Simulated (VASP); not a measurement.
# GaN (Fm-3m) in VASP: notebook, part 3 of 4

VASP 6.6.1. Earlier steps stand in the parts before.

### 5 G0W0 quasiparticle levels, PBE

Contents of POSCAR:

```
GaN
1.0
    0.0000000000      2.1352350000      2.1352350000
    2.1352350000      0.0000000000      2.1352350000
    2.1352350000      2.1352350000      0.0000000000
Ga N
1 1
Direct
    0.0000000000      0.0000000000      0.0000000000
    0.5000000000      0.5000000000      0.5000000000
```

Contents of INCAR.step1:

```
SYSTEM = GaN
ALGO = Fast
EDIFF = 1E-8
ENCUT = 450
GGA = PE
ISMEAR = 0
LASPH = .True.
LCHARG = .False.
LREAL = .False.
LWAVE = .True.
NELM = 60
PREC = Accurate
SIGMA = 0.01
```

Contents of INCAR.step2:

```
SYSTEM = GaN
ALGO = Exact
EDIFF = 1E-8
ENCUT = 450
GGA = PE
ISMEAR = 0
ISTART = 1
LASPH = .True.
LCHARG = .False.
LOPTICS = .True.
LREAL = .False.
LWAVE = .True.
NBANDS = 86
NELM = 1
PREC = Accurate
SIGMA = 0.01
```

Contents of INCAR.step3:

```
SYSTEM = GaN
ALGO = EVGW0
EDIFF = 1E-8
ENCUT = 450
ENCUTGW = 100
GGA = PE
ISMEAR = 0
ISTART = 1
LASPH = .True.
LCHARG = .False.
LREAL = .False.
LWAVE = .False.
NBANDS = 86
NBANDSGW = 17
NELMGW = 1
NOMEGA = 48
PREC = Accurate
PRECFOCK = Fast
SIGMA = 0.01
```

Contents of KPOINTS:

```
k-points
0
Gamma
  3 3 3
  0 0 0
```

Potentials or basis: VASP PAW PBE potentials, release 64 (Ga_d_GW, N_GW).

Run with:

```console
cat potpaw_PBE.64/Ga_d_GW/POTCAR potpaw_PBE.64/N_GW/POTCAR > POTCAR
cp INCAR.step1 INCAR
mpirun -np 1 vasp_std > vasp.out
cp INCAR.step2 INCAR
mpirun -np 1 vasp_std > vasp.out
cp INCAR.step3 INCAR
mpirun -np 1 vasp_std > vasp.out
```

OUTCAR:

```text
SYSTEM = GaN
   EDIFF = 1E-8
   ENCUT = 450
   ENCUTGW = 100
   GGA = PE
   ISMEAR = 0
   ISTART = 1
   LASPH = .True.
   LREAL = .False.
   NELMGW = 1
   PREC = Accurate
   PRECFOCK = Fast

 Found      4 irreducible k-points:

 Following reciprocal coordinates:
            Coordinates               Weight
  0.000000  0.000000  0.000000      1.000000
  0.333333  0.000000  0.000000      8.000000
  0.333333  0.333333  0.000000      6.000000
 -0.333333  0.333333  0.000000     12.000000
[... 59 lines left out ...]
   ENCUTGWSOFT         =  80.0    soft cutoff for Coulomb kernel in GW response function in eV
   ENCUTLF             =  -1.0    cutoff for local field effects
   NELMGW              =     1    number of iterations in solving QP/BSE equation
   NELMHF              =     1    number of iterations in the inner HF iteration
   NKREDLFX            =     1    NKREDLFY  =   1   NKREDLFZ  =   1
 non-spin polarized calculation
 Gauss-broadening in eV      SIGMA  =   0.01
  energy-cutoff  :      450.00
  volume of cell :       19.47
 maximum number of plane-waves:       432
 NGX is ok and might be reduce to    24
  NGX = 12; NGY = 12; NGZ = 12
   NGX = 11   NGY = 11   NGZ = 11
 maximum number of plane-waves:        59

 QP shifts <psi_nk| G(iteration)W_0 |psi_nk>: iteration 1
 for sc-GW calculations column KS-energies equals QP-energies in previous step
 and V_xc(KS)=  KS-energies - (<T + V_ion + V_H > + <T+V_H+V_ion>^1  + <V_x>^1)

 k-point   1 :       0.0000    0.0000    0.0000
  band No.  KS-energies  QP-energies   sigma(KS)   V_xc(KS)     V^pw_x(r,r')   Z            occupation Imag(sigma)

      1      -9.5376     -10.4287     -15.6029     -14.4207     -24.1393       0.7539       2.0000       1.4749
      2      -6.8856     -10.0099     -25.9286     -21.6616     -35.0060       0.7322       2.0000       0.2521
      3      -6.8856     -10.0099     -25.9286     -21.6616     -35.0060       0.7322       2.0000       0.2521
      4      -6.8856     -10.0099     -25.9286     -21.6616     -35.0060       0.7322       2.0000       0.2521
      5      -6.7935     -10.0068     -26.2344     -21.8539     -35.4739       0.7335       2.0000       0.2961
      6      -6.7935     -10.0068     -26.2344     -21.8539     -35.4739       0.7335       2.0000       0.2961
[... 59 lines left out ...]
      3      -6.8688     -10.0230     -26.0415     -21.7284     -35.3046       0.7313       2.0000       0.3134
      4      -6.8067      -9.9232     -25.9116     -21.6602     -34.9837       0.7331       2.0000       0.2606
      5      -6.6877      -9.8596     -26.2021     -21.9037     -35.3089       0.7379       2.0000       0.2464
      6      -4.5080      -6.1163     -21.0996     -18.9229     -29.2231       0.7389       2.0000       0.6697
[... 9 lines left out ...]
     16      30.1108      30.6485     -11.3612     -12.0552      -3.8149       0.7748       0.0000      -1.0509
     17      34.9388      35.7796     -12.2978     -13.3243      -4.4134       0.8190       0.0000      -1.4838
```

OUTCAR.step1:

```text
SYSTEM = GaN
   EDIFF = 1E-8
   ENCUT = 450
   GGA = PE
   ISMEAR = 0
   LASPH = .True.
   LREAL = .False.
[... 172 lines left out ...]
      0.00000      0.00000      0.00000         0.000000      0.000000     -0.000000
      2.13524      2.13524      2.13524        -0.000000     -0.000000      0.000000
 -----------------------------------------------------------------------------------
    total drift:                                0.000000     -0.000000     -0.000000

  FREE ENERGIE OF THE ION-ELECTRON SYSTEM (eV)
  ---------------------------------------------------
  free  energy   TOTEN  =       -10.6773697043 eV

  energy  without entropy=      -10.6773697043  energy(sigma->0) =      -10.67736970
```

Wall time 11 s (1 thread of Intel Xeon 6975P-C (Granite Rapids), shared host); peak memory 0.14 GiB.

The run converged, but some of its settings lie outside the range that counts as converged, so its numbers aren't taken as properties of the crystal.

Results:

| Quantity | Value |
| --- | --- |
| Band gap on the k mesh, mean-field level | 2.07 eV, indirect (least direct gap 2.26 eV) |
| Quasiparticle gap | 2.94 eV |
| Least direct quasiparticle gap | 3.07 eV |

Caveat: the k mesh is coarse (spacing up to 0.85 Å⁻¹), so the values aren't converged; bands, screening cutoff and mesh are small and nothing is extrapolated, so the quasiparticle values aren't converged; an odd mesh through Γ misses points on the zone boundary, where band edges often lie.

### 6 G0W0 quasiparticle levels, PBE

POSCAR is that of step 5.

INCAR.step1 is that of step 5.

INCAR.step2 is that of step 5.

Changes to INCAR.step3 since step 5:

```diff
@@ -4,3 +4,3 @@
 ENCUT = 450
-ENCUTGW = 100
+ENCUTGW = 150
 GGA = PE
```

KPOINTS is that of step 5.

Potentials or basis: VASP PAW PBE potentials, release 64 (Ga_d_GW, N_GW).

Run with:

```console
cat potpaw_PBE.64/Ga_d_GW/POTCAR potpaw_PBE.64/N_GW/POTCAR > POTCAR
cp INCAR.step1 INCAR
mpirun -np 1 vasp_std > vasp.out
cp INCAR.step2 INCAR
mpirun -np 1 vasp_std > vasp.out
cp INCAR.step3 INCAR
mpirun -np 1 vasp_std > vasp.out
```

OUTCAR:

```text
SYSTEM = GaN
   EDIFF = 1E-8
   ENCUT = 450
   ENCUTGW = 150
   GGA = PE
   ISMEAR = 0
   ISTART = 1
   LASPH = .True.
   LREAL = .False.
   NELMGW = 1
   PREC = Accurate
   PRECFOCK = Fast

 Found      4 irreducible k-points:

 Following reciprocal coordinates:
            Coordinates               Weight
  0.000000  0.000000  0.000000      1.000000
  0.333333  0.000000  0.000000      8.000000
  0.333333  0.333333  0.000000      6.000000
 -0.333333  0.333333  0.000000     12.000000
   k-points           NKPTS =      4   k-points in BZ     NKDIM =     27   number of bands    NBANDS=     86
   number of dos      NEDOS =    301   number of ions     NIONS =      2
   total plane-waves  NPLWV =  13824
   dimension x,y,z NGX =    24 NGY =   24 NGZ =   24
   dimension x,y,z NGXF=    48 NGYF=   48 NGZF=   48
   ions per type =               1   1
   NGX,Y,Z   is equivalent  to a cutoff of  13.21, 13.21, 13.21 a.u.
   NGXF,Y,Z  is equivalent  to a cutoff of  26.43, 26.43, 26.43 a.u.
 SYSTEM =  GaN
   PREC   = accura    normal or accurate (medium, high low for compatibility)
   ISTART =      1    job   : 0-new  1-cont  2-samecut
   ICHARG =      0    charge: 1-file 2-atom 10-const
   ISPIN  =      1    spin polarized calculation?
   LNONCOLLINEAR =      F non collinear calculations
   LSORBIT =      F    spin-orbit coupling
   LASPH  =      T    aspherical Exc in radial PAW
   ENCUT  =  450.0 eV  33.07 Ry    5.75 a.u.   5.22  5.22  5.22*2*pi/ulx,y,z
   NELM   =     60;   NELMIN=  2; NELMDL=  0     # of ELM steps
   EDIFF  = 0.1E-07   stopping-criterion for ELM
   LREAL  =      F    real-space projection
   EDIFFG = 0.1E-06   stopping-criterion for IOM
   NSW    =      0    number of steps for IOM
   IBRION =     -1    ionic relax: 0-MD 1-quasi-New 2-CG
   NFREE  =      0    steps in history (QN), initial steepest desc. (CG)
   ISIF   =      0    stress and relaxation
   ISYM   =      3    0-nonsym 1-usesym 2-fastsym
   POTIM  = 0.5000    time-step for ionic-motion
   TEBEG  =    0.0;   TEEND  =   0.0 temperature during run
   PSTRESS=    0.0 pullay stress
   NELECT =      18.0000    total number of electrons
   NUPDOWN=      -1.0000    fix difference up-down
   EMIN   =  10.00;   EMAX   =-10.00  energy-range for DOS
   EFERMI =   0.00;   METHOD = LEGACY
   ISMEAR =     0;   SIGMA  =   0.01  broadening in eV -4-tet -1-fermi 0-gaus
   EFERMI_NEDOS =   21; number of points for ismear=-14 and -15
   IALGO  =     38    algorithm
   IMIX   =      4    mixing-type and parameters
     AMIX     =   0.40;   BMIX     =  1.00
     AMIX_MAG =   1.60;   BMIX_MAG =  1.00
  volume/ion in A,a.u.               =       9.74        65.70
  Fermi-wavevector in a.u.,A,eV,Ry     =   1.594814  3.013761 34.605481  2.543431
  Thomas-Fermi vector in A             =   2.692830
   LORBIT       =      0    0 simple, 1 ext, 2 COOP (PROOUT), +10 PAW based schemes
   GGA     = PE    functional components
   LHFCALC =     T    Hartree Fock is set to
   PRECFOCK=fast      Normal, Fast or Accurate (Low or Medium for compatibility)
   ENCUT4O =  -1.0   cutoff for four orbital integrals eV
   NKREDX  =     1    reduce k-point grid by
   NKREDY  =     1    reduce k-point grid by
   NKREDZ  =     1    reduce k-point grid by
   AEXX    =    1.0000 exact exchange contribution
   HFSCREEN=    0.0000 screening length (either q_TF or 0.3 A-1)
   HFSCREENC=   0.0000 screening length for correlation (either q_TF or 0.3 A-1)
   ENCUTFOCK=  -1.0 apply spherical cutoff to Coloumb kernel
   IVDW    =     0    specifies the selected vdW correction
   LEPSILON=     F    determine dielectric tensor
   LRPA    =     F    only Hartree local field effects (RPA)
   LRPAFORCE           =     F    calculate RPA forces
   ENCUTGW             = 150.0    cutoff for response function in eV
   ENCUTGWSOFT         = 120.0    soft cutoff for Coulomb kernel in GW response function in eV
   ENCUTLF             =  -1.0    cutoff for local field effects
   NELMGW              =     1    number of iterations in solving QP/BSE equation
   NELMHF              =     1    number of iterations in the inner HF iteration
   NKREDLFX            =     1    NKREDLFY  =   1   NKREDLFZ  =   1
 non-spin polarized calculation
 Gauss-broadening in eV      SIGMA  =   0.01
  energy-cutoff  :      450.00
  volume of cell :       19.47
 maximum number of plane-waves:       432
 NGX is ok and might be reduce to    24
  NGX = 12; NGY = 12; NGZ = 12
   NGX = 11   NGY = 11   NGZ = 11
 maximum number of plane-waves:        84

 QP shifts <psi_nk| G(iteration)W_0 |psi_nk>: iteration 1
 for sc-GW calculations column KS-energies equals QP-energies in previous step
 and V_xc(KS)=  KS-energies - (<T + V_ion + V_H > + <T+V_H+V_ion>^1  + <V_x>^1)

 k-point   1 :       0.0000    0.0000    0.0000
  band No.  KS-energies  QP-energies   sigma(KS)   V_xc(KS)     V^pw_x(r,r')   Z            occupation Imag(sigma)

      1      -9.5376     -10.5328     -15.7388     -14.4207     -24.1393       0.7551       2.0000       1.4997
      2      -6.8856      -9.5708     -25.3473     -21.6616     -35.0060       0.7285       2.0000       0.2547
      3      -6.8856      -9.5708     -25.3473     -21.6616     -35.0060       0.7285       2.0000       0.2547
      4      -6.8856      -9.5708     -25.3473     -21.6616     -35.0060       0.7285       2.0000       0.2547
      5      -6.7935      -9.5332     -25.6108     -21.8539     -35.4739       0.7292       2.0000       0.2993
      6      -6.7935      -9.5332     -25.6108     -21.8539     -35.4739       0.7292       2.0000       0.2993
[... 9 lines left out ...]
     16      22.6723      23.2661     -11.8164     -12.5947      -4.4060       0.7630       0.0000      -0.6082
     17      23.3076      23.3053      -8.9899      -8.9869      -2.3546       0.7754       0.0000      -0.3770

 k-point   2 :       0.3333    0.0000    0.0000
  band No.  KS-energies  QP-energies   sigma(KS)   V_xc(KS)     V^pw_x(r,r')   Z            occupation Imag(sigma)

      1      -7.6677      -8.6317     -16.9486     -15.5741     -25.1861       0.7014       2.0000       1.1015
      2      -6.9641      -9.6298     -25.2798     -21.6024     -35.0834       0.7249       2.0000       0.3064
      3      -6.9641      -9.6298     -25.2798     -21.6024     -35.0834       0.7249       2.0000       0.3064
      4      -6.9019      -9.3930     -24.4967     -21.0538     -33.9943       0.7236       2.0000       0.3367
      5      -6.7247      -9.4443     -25.6006     -21.8787     -35.3416       0.7307       2.0000       0.2621
      6      -6.7247      -9.4443     -25.6006     -21.8787     -35.3416       0.7307       2.0000       0.2621
[... 9 lines left out ...]
     16      26.4436      26.8314     -11.8369     -12.3249      -5.1568       0.7947       0.0000      -0.5901
     17      32.8236      33.2859     -11.0105     -11.5740      -3.2433       0.8204       0.0000      -1.2667

 k-point   3 :       0.3333    0.3333    0.0000
  band No.  KS-energies  QP-energies   sigma(KS)   V_xc(KS)     V^pw_x(r,r')   Z            occupation Imag(sigma)

      1      -8.2414      -9.9535     -20.6907     -18.2900     -29.9334       0.7131       2.0000       0.8079
      2      -7.0062      -9.6569     -25.1233     -21.4681     -34.7429       0.7252       2.0000       0.2594
      3      -6.7184      -9.4730     -25.6986     -21.9390     -35.5847       0.7327       2.0000       0.3003
      4      -6.7057      -9.4186     -25.5713     -21.8683     -35.2663       0.7326       2.0000       0.2533
      5      -6.7057      -9.4186     -25.5713     -21.8683     -35.2663       0.7326       2.0000       0.2533
      6      -5.6748      -7.4138     -21.0230     -18.6040     -29.5240       0.7189       2.0000       0.6324
[... 9 lines left out ...]
     16      33.7031      34.3786     -11.5415     -12.3381      -4.0704       0.8478       0.0000      -1.2687
     17      33.7031      34.3786     -11.5415     -12.3381      -4.0704       0.8478       0.0000      -1.2687

 k-point   4 :      -0.3333    0.3333    0.0000
  band No.  KS-energies  QP-energies   sigma(KS)   V_xc(KS)     V^pw_x(r,r')   Z            occupation Imag(sigma)

      1      -7.8768      -9.8781     -22.4123     -19.5695     -31.9332       0.7040       2.0000       0.6136
      2      -6.9394      -9.5758     -25.0596     -21.4322     -34.6613       0.7268       2.0000       0.2732
      3      -6.8688      -9.5616     -25.4323     -21.7284     -35.3046       0.7270       2.0000       0.3160
      4      -6.8067      -9.4850     -25.3324     -21.6602     -34.9837       0.7294       2.0000       0.2634
      5      -6.6877      -9.4075     -25.6088     -21.9037     -35.3089       0.7341       2.0000       0.2493
      6      -4.5080      -6.0127     -20.9690     -18.9229     -29.2231       0.7354       2.0000       0.6997
[... 9 lines left out ...]
     16      30.1108      30.6521     -11.3569     -12.0552      -3.8149       0.7752       0.0000      -1.0563
     17      34.9388      35.7250     -12.3642     -13.3243      -4.4134       0.8188       0.0000      -1.4994
```

Wall time 11 s (1 thread of Intel Xeon 6975P-C (Granite Rapids), shared host); peak memory 0.15 GiB.

These settings aren't checked as converged: the numbers below hold their error.

Results:

| Property | Result |
| --- | --- |
| Band gap on the k mesh, mean-field level | 2.07 eV, indirect (least direct gap 2.26 eV) |
| Quasiparticle gap | 2.98 eV |
| Least direct quasiparticle gap | 3.15 eV |

Caveat: the k mesh is coarse (spacing up to 0.85 Å⁻¹), so the values aren't converged; bands, screening cutoff and mesh are small and nothing is extrapolated, so the quasiparticle values aren't converged; an odd mesh through Γ misses points on the zone boundary, where band edges often lie.

(Part 3 of 4 ends here.)
